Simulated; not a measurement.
## Ru: frozen-core PAW against all-electron methods

```
CELL_PARAMETERS angstrom
2.73021 0.00000 0.00000
-1.36510 2.36443 0.00000
0.00000 0.00000 4.30338
ATOMIC_POSITIONS crystal
Ru 0.33333 0.66667 0.25000
Ru 0.66667 0.33333 0.75000
```

Atoms are numbered in the order listed.

Structure from Materials Project entry mp-33 (possibly hypothetical), not relaxed further. The listed cell was then made from it by scaling, straining or moving an atom.

All numbers are computed: DFT, r2SCAN, PAW with the program's default frozen-core files, scalar-relativistic; DFT, r2SCAN, all-electron LAPW, scalar-relativistic.

For PAW: a Γ-centred 14×14×8 k mesh, Fermi–Dirac smearing of 0.05 eV, cutoff 500 eV, no spin polarisation; the PAW files were made with PBE, and the program remakes their frozen cores for this functional. LAPW targets a basis error of 1 meV/atom. The runs share mesh, smearing and spin set-up. Plane-wave (PAW) pressures include the program's estimate of the Pulay term.

Stress and pressure are positive in compression.

The change that made this cell: volume scaled by 1.025.

PAW results:

| quantity | PAW |
| --- | --- |
| pressure (GPa) | -9.08 |
| stress xx (GPa) | -8.77 |
| stress zz (GPa) | -9.69 |

Problem. What does LAPW (all electrons) give for the same quantities?

Solution. 
```tsv
quantity	LAPW
pressure (GPa)	-9.01
stress xx (GPa)	-8.70
stress zz (GPa)	-9.61
```

Of two timed runs behind this (inputs of 2 atoms), the shorter took 14 s of wall time and the longer 59 s, on one thread (processor not recorded). The program was a development build.
